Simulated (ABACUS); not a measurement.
# TiRu (Pm-3m) in ABACUS: convergence with k mesh

Aim: find how far k mesh must go before the results for TiRu settle, at LDA. This setting moves, with any that are tied to it; all else stays.

All numbers are computed with ABACUS 3.10.1; they aren't measurements. Logs are shortened: lines on timing, memory, paths and dates and some standing lists are left out, and cuts for length are marked.

## Step 1: Starting point

Symmetry: Pm-3m, No. 221, cubic system. Conventional cell: a = 3.067 Å, b = 3.067 Å, c = 3.067 Å, α = 90.00°, β = 90.00°, γ = 90.00°. Ru (site symmetry m-3m) has 8 Ti at 2.66 Å as nearest neighbours. Around Ti (site symmetry m-3m) lie 8 Ru at 2.66 Å.

## Step 2: With k mesh 1 × 1 × 1

File INPUT:

```
INPUT_PARAMETERS
suffix              TiRu
calculation         scf
basis_type          lcao
pseudo_dir          ./
orbital_dir         ./
symmetry            1
dft_functional      pz
ecutwfc             100
pseudo_rcut         10
nspin               1
nbands              18
ks_solver           scalapack_gvx
smearing_method     mp
smearing_sigma      0.00734986
scf_thr             1e-07
scf_nmax            100
mixing_type         broyden
mixing_beta         0.7
cal_force           1
cal_stress          1
out_mul             1
```

File STRU:

```
ATOMIC_SPECIES
Ru 101.0700 Ru.upf
Ti 47.8670 Ti.upf

NUMERICAL_ORBITAL
Ru_confined-atom_7au_3s2p2d1f.orb
Ti_confined-atom_7au_3s2p2d1f.orb

LATTICE_CONSTANT
1.8897261246

LATTICE_VECTORS
3.0670000000 0.0000000000 0.0000000000
0.0000000000 3.0670000000 0.0000000000
0.0000000000 0.0000000000 3.0670000000

ATOMIC_POSITIONS
Direct

Ru
0.0
1
0.0000000000 0.0000000000 0.0000000000 1 1 1

Ti
0.0
1
0.5000000000 0.5000000000 0.5000000000 1 1 1
```

File KPT:

```
K_POINTS
0
Gamma
1 1 1 0 0 0
```

Potentials or basis: PseudoDojo NC SR 0.4.1 LDA standard, DZP LCAO (the cutoffs set its grid).

On the command line:

```bash
$ OMP_NUM_THREADS=1 mpirun -np 4 abacus > log
```

Run time: 11 s. Hardware: 4 MPI ranks of Intel Xeon Platinum 8259CL at 2.50GHz (Skylake/Cascade Lake), shared host; peak memory 0.44 GiB.

Results:

- Free energy: -4375.6278 eV
- Pressure: -44.9 GPa
- Band gap on the k mesh: 2.95 eV, direct
- Mulliken charges: Ru -0.23; Ti +0.23 e

## Step 3: With k mesh 2 × 2 × 2

INPUT is that of step 2.

STRU is that of step 2.

File KPT:

```
K_POINTS
0
Gamma
2 2 2 0 0 0
```

Potentials or basis: PseudoDojo NC SR 0.4.1 LDA standard, DZP LCAO (the cutoffs set its grid).

On the command line:

```bash
$ OMP_NUM_THREADS=1 mpirun -np 4 abacus > log
```

It took 14 s on 4 MPI ranks of Intel Xeon Platinum 8259CL at 2.50GHz (Skylake/Cascade Lake), shared host; peak memory 0.44 GiB.

What came out:

* Free energy: -4365.8320 eV
* Pressure: -2.9 GPa
* Band gap on the k mesh: none (metal or under the smearing width)
* Mulliken charges: Ru -0.16; Ti +0.16 e

## Step 4: With k mesh 3 × 3 × 3

INPUT is that of step 3.

STRU is that of step 3.

File KPT:

```
K_POINTS
0
Gamma
3 3 3 0 0 0
```

On the command line:

```bash
$ OMP_NUM_THREADS=1 mpirun -np 4 abacus > log
```

Wall time 10 s (4 MPI ranks of Intel Xeon Platinum 8259CL at 2.50GHz (Skylake/Cascade Lake), shared host); peak memory 0.44 GiB.

Results:

| Quantity | Value |
| --- | --- |
| Free energy | -4368.0095 eV |
| Pressure | -6.5 GPa |
| Band gap on the k mesh | 0.49 eV, direct |
| Mulliken charges | Ru -0.31; Ti +0.31 e |

## Step 5: With k mesh 4 × 4 × 4

INPUT is that of step 4.

STRU is that of step 4.

File KPT:

```
K_POINTS
0
Gamma
4 4 4 0 0 0
```

On the command line:

```bash
$ OMP_NUM_THREADS=1 mpirun -np 4 abacus > log
```

It took 14 s on 4 MPI ranks of Intel Xeon Platinum 8259CL at 2.50GHz (Skylake/Cascade Lake), shared host; peak memory 0.44 GiB.

Results:

- Free energy: -4367.8336 eV
- Pressure: -8.2 GPa
- Band gap on the k mesh: none (metal or under the smearing width)
- Mulliken charges: Ru -0.18; Ti +0.18 e

## Step 6: With k mesh 6 × 6 × 6

INPUT is that of step 5.

STRU is that of step 5.

File KPT:

```
K_POINTS
0
Gamma
6 6 6 0 0 0
```

Potentials or basis: PseudoDojo NC SR 0.4.1 LDA standard, DZP LCAO (the cutoffs set its grid).

On the command line:

```bash
$ OMP_NUM_THREADS=1 mpirun -np 4 abacus > log
```

Wall time 14 s (4 MPI ranks of Intel Xeon Platinum 8259CL at 2.50GHz (Skylake/Cascade Lake), shared host); peak memory 0.48 GiB.

The run converged. Its results:

```
Free energy            : -4367.8857 eV
Pressure               : -8.7 GPa
Band gap on the k mesh : none (metal or under the smearing width)
Mulliken charges       : Ru -0.22; Ti +0.22 e
```

## Step 7: With k mesh 7 × 7 × 7

INPUT is that of step 6.

STRU is that of step 6.

File KPT:

```
K_POINTS
0
Gamma
7 7 7 0 0 0
```

On the command line:

```bash
$ OMP_NUM_THREADS=1 mpirun -np 4 abacus > log
```

It took 14 s on 4 MPI ranks of Intel Xeon Platinum 8259CL at 2.50GHz (Skylake/Cascade Lake), shared host; peak memory 0.48 GiB.

It converged, with:

- Free energy: -4367.9111 eV
- Pressure: -8.0 GPa
- Band gap on the k mesh: none (metal or under the smearing width)
- Mulliken charges: Ru -0.22; Ti +0.22 e

## Step 8: With k mesh 8 × 8 × 8

INPUT is that of step 7.

STRU is that of step 7.

File KPT:

```
K_POINTS
0
Gamma
8 8 8 0 0 0
```

On the command line:

```bash
$ OMP_NUM_THREADS=1 mpirun -np 4 abacus > log
```

Run time: 14 s. Hardware: 4 MPI ranks of Intel Xeon Platinum 8259CL at 2.50GHz (Skylake/Cascade Lake), shared host; peak memory 0.48 GiB.

Results (log left out):

```
Free energy            : -4367.9179 eV
Pressure               : -8.7 GPa
Band gap on the k mesh : none (metal or under the smearing width)
Mulliken charges       : Ru -0.22; Ti +0.22 e
```

## Step 9: With k mesh 10 × 10 × 10

INPUT is that of step 8.

STRU is that of step 8.

File KPT:

```
K_POINTS
0
Gamma
10 10 10 0 0 0
```

Potentials or basis: PseudoDojo NC SR 0.4.1 LDA standard, DZP LCAO (the cutoffs set its grid).

On the command line:

```bash
$ OMP_NUM_THREADS=1 mpirun -np 4 abacus > log
```

Run time: 19 s. Hardware: 4 MPI ranks of Intel Xeon Platinum 8259CL at 2.50GHz (Skylake/Cascade Lake), shared host; peak memory 0.48 GiB.

The run converged. Its results:

```yaml
Free_energy: -4367.9271 eV
Pressure: -8.6 GPa
Band_gap_on_the_k_mesh: none (metal or under the smearing width)
Mulliken_charges: Ru -0.22; Ti +0.22 e
```

## Step 10: With k mesh 12 × 12 × 12

INPUT is that of step 9.

STRU is that of step 9.

File KPT:

```
K_POINTS
0
Gamma
12 12 12 0 0 0
```

Potentials or basis: PseudoDojo NC SR 0.4.1 LDA standard, DZP LCAO (the cutoffs set its grid).

On the command line:

```bash
$ OMP_NUM_THREADS=1 mpirun -np 4 abacus > log
```

running log:

```text
ABACUS v3.10.1

               Atomic-orbital Based Ab-initio Computation at UStc

 ------------------------------------------------------------------------------------

 READING GENERAL INFORMATION
                           global_out_dir = OUT.TiRu/
                           global_in_card = INPUT
                               pseudo_dir = ./
                              orbital_dir = ./
                                    DSIZE = 4
                                    GSIZE = 1

 READING UNITCELL INFORMATION
                                    ntype = 2
                  lattice constant (Bohr) = 1.88973
              lattice constant (Angstrom) = 1

 READING ATOM TYPE 1
                               atom label = Ru
                      L=0, number of zeta = 3
                      L=1, number of zeta = 2
                      L=2, number of zeta = 2
                      L=3, number of zeta = 1
             number of atom for this type = 1

 READING ATOM TYPE 2
                               atom label = Ti
                      L=0, number of zeta = 3
                      L=1, number of zeta = 2
                      L=2, number of zeta = 2
                      L=3, number of zeta = 1
             number of atom for this type = 1

                        TOTAL ATOM NUMBER = 2
DIRECT COORDINATES
    atom                   x                   y                   z     mag                  vx                  vy                  vz
taud_Ru1            0.0000000000        0.0000000000        0.0000000000  0.0000        0.0000000000        0.0000000000        0.0000000000
taud_Ti1            0.5000000000        0.5000000000        0.5000000000  0.0000        0.0000000000        0.0000000000        0.0000000000

                          Volume (Bohr^3) = 194.687
                             Volume (A^3) = 28.8497

 Lattice vectors: (Cartesian coordinate: in unit of a_0)
               +3.067                  +0                  +0
                   +0              +3.067                  +0
                   +0                  +0              +3.067
 Reciprocal vectors: (Cartesian coordinate: in unit of 2 pi/a_0)
            +0.326052                  -0                  +0
                   -0           +0.326052                  -0
                   +0                  -0           +0.326052
 The esolver type has been set to : ksdft_lcao

                PAO radial cut off (Bohr) = 10

 Read in pseudopotential file is Ru.upf
                     pseudopotential type = NC
          exchange-correlation functional = SLAPWNOGXNOGC
                 nonlocal core correction = 1
                        valence electrons = 16
                                     lmax = 2
                           number of zeta = 4
[... 5 lines left out ...]
                           L of projector = 2
                           L of projector = 2
 XC functional updated to : pz
          exchange-correlation functional = PZ
[... 180 lines left out ...]
 -------------------------------------------
 SELF-CONSISTENT
 -------------------------------------------

 SETUP SEARCHING RADIUS FOR PROGRAM TO SEARCH ADJACENT ATOMS
                  longest orb rcut (Bohr) = 7
   longest nonlocal projector rcut (Bohr) = 1.7
                     search radius (Bohr) = 17.4
              searching radius is (Bohr)) = 17.4
         searching radius unit is (Bohr)) = 1.89
                         PeriodicBoundary = 1
                        Radius(unit:lat0) = 9.21
                                   glayer = [ 5, 5, 5 ]
                             glayer_minus = [ 4, 4, 4 ]

Find the coordinate range of the input atom(unit:lat0).
                                  min_tau = [ -12.3, -12.3, -12.3 ]
                                  max_tau = [ 13.8, 13.8, 13.8 ]
                                BoxNumber = [ 9, 9, 9 ]

 SETUP EXTENDED REAL SPACE GRID FOR GRID INTEGRATION
                          real space grid = [ 40, 40, 40 ]
                 big cell numbers in grid = [ 8, 8, 8 ]
             meshcell numbers in big cell = [ 5, 5, 5 ]
                        extended fft grid = [ 10, 10, 10 ]
                dimension of extened grid = [ 29, 29, 29 ]
                            UnitCellTotal = 125
              Atom number in sub-FFT-grid = 2
    Local orbitals number in sub-FFT-grid = 52
                                ParaV.nnr = 50362
                                 init_chg = atomic

 LCAO ALGORITHM --------------- ION=   1  ELEC=   1--------------------------------

 Density error is 0.0843651903096
----------------------------------------------------------
     Energy           Rydberg                 eV
----------------------------------------------------------
 E_KohnSham     -320.8077511903      -4364.8133787548
 E_Harris       -327.0752281853      -4450.0867779708
 E_Fermi        1.4486334078         19.7096686596
----------------------------------------------------------
[... 102 lines left out ...]
 Density error is 6.31387932291e-09
----------------------------------------------------------
     Energy           Rydberg                 eV
----------------------------------------------------------
 E_KohnSham     -321.0361598473      -4367.9210379627
 E_KS(sigma->0) -321.0361494555      -4367.9208965747
 E_Harris       -321.0361597967      -4367.9210372743
 E_band         -15.5748606956       -211.9068510163
 E_one_elec     -73.4552400352       -999.4098124360
 E_Hartree      52.6865488634        716.8372724981
 E_xc           -51.3173550659       -698.2084351858
 E_Ewald        -248.9500824342      -3387.1396386749
 E_entropy(-TS) -0.0000311755        -0.0004241642
 E_descf        0.0000000000         0.0000000000
 E_exx          0.0000000000         0.0000000000
 E_Fermi        1.4065215135         19.1367069432
----------------------------------------------------------

 charge density convergence is achieved
 final etot is -4367.921038 eV
 EFERMI = 19.136706943 eV

 STATE ENERGY(eV) AND OCCUPATIONS    NSPIN == 1
 1/84 kpoint (Cartesian) = 0.0000 0.0000 0.0000 (813 pws)
       1       -53.4561     0.00115741
       2       -37.4317     0.00115741
       3       -23.4577     0.00115741
       4       -23.4577     0.00115741
       5       -23.4577     0.00115741
       6       -13.8830     0.00115741
[... 98 lines left out ...]
       5       -23.4383     0.00694444
       6       -14.1249     0.00694444
[... 10 lines left out ...]
      17        19.8772   -2.24231e-26
      18        21.0302   -5.13329e-89

[... levels at 78 further k points ...]

 correction force for each atom along direction 1 is -6.62555e-15
 correction force for each atom along direction 2 is 1.44770e-14
 correction force for each atom along direction 3 is 1.26781e-13
------------------------------------------------------------------------------------------
 TOTAL-FORCE (eV/Angstrom)
------------------------------------------------------------------------------------------
                       Ru1         0.0000000000         0.0000000000         0.0000000000
                       Ti1         0.0000000000         0.0000000000         0.0000000000
------------------------------------------------------------------------------------------

----------------------------------------------------------------
 TOTAL-STRESS (KBAR)
----------------------------------------------------------------
       -85.0971175903        -0.0000000000        -0.0000000000
        -0.0000000000       -85.0971175903        -0.0000000000
        -0.0000000000        -0.0000000000       -85.0971175903
----------------------------------------------------------------
 TOTAL-PRESSURE: -85.097118 KBAR

 --------------------------------------------
 !FINAL_ETOT_IS -4367.9210379627356815 eV
 --------------------------------------------
```

mulliken.txt:

```text
 0
CALCULATE THE MULLIkEN ANALYSIS FOR EACH ATOM
 Total charge:	28
Decomposed Mulliken populations
0                             Zeta of Ru              Spin 1
s                                      0              1.9950
[... 71 lines left out ...]
SUM OVER M+Zeta                                       2.6469

fz^3                                   0              0.0134
fxz^2                                  0              0.0248
fyz^2                                  0              0.0173
fzx^2-zy^2                             0              0.0043
fxyz                                   0              0.0186
fx^3-3*xy^2                            0              0.0188
f3yx^2-y^3                             0              0.0104
SUM OVER M                                            0.1077
SUM OVER M+Zeta                                       0.1077

SUM OVER M+Zeta+L                                    11.7790

Total Charge on atom:                 Ti             11.7790
```

It took 21 s on 4 MPI ranks of Intel Xeon Platinum 8259CL at 2.50GHz (Skylake/Cascade Lake), shared host; peak memory 0.52 GiB.

Results:

| Property | Result |
| --- | --- |
| Free energy | -4367.9210 eV |
| Pressure | -8.5 GPa |
| Band gap on the k mesh | none (metal or under the smearing width) |
| Mulliken charges | Ru -0.22; Ti +0.22 e |

## Step 11: Summary

| k mesh | energy less the tightest run, at zero smearing (meV/atom) | pressure (GPa) | gap on the mesh (eV) | SCF cycles | CPU time (s) |
| --- | --- | --- | --- | --- | --- |
| 1 × 1 × 1 | -3856.35 | -44.92 | 2.951 | 10 | 43 |
| 2 × 2 × 2 | 1046.99 | -2.88 | 0.000 | 16 | 55 |
| 3 × 3 × 3 | -44.54 | -6.47 | 0.493 | 12 | 41 |
| 4 × 4 × 4 | 44.09 | -8.23 | 0.000 | 15 | 55 |
| 6 × 6 × 6 | 17.80 | -8.72 | 0.000 | 11 | 54 |
| 7 × 7 × 7 | 4.98 | -7.99 | 0.000 | 11 | 54 |
| 8 × 8 × 8 | 1.82 | -8.74 | 0.000 | 11 | 54 |
| 10 × 10 × 10 | -3.13 | -8.57 | 0.000 | 11 | 76 |
| 12 × 12 × 12 | 0.00 | -8.51 | 0.000 | 11 | 85 |

Against the tightest run, the pressure stays within 0.1 GPa from 10 × 10 × 10 on; the gap on the mesh stays within 0.01 eV from 4 × 4 × 4 on. Not settled before the last step: the energy (to 1 meV/atom). Meshes of other sizes hit other points, so gaps and Fermi surfaces needn't settle smoothly. The tightest run that finished is the yardstick and may itself not be fully converged.

Caveats: the atomic orbitals were generated for these runs and aren't a published set; the basis of atomic orbitals isn't converged, which shifts pressures, moduli and gaps.
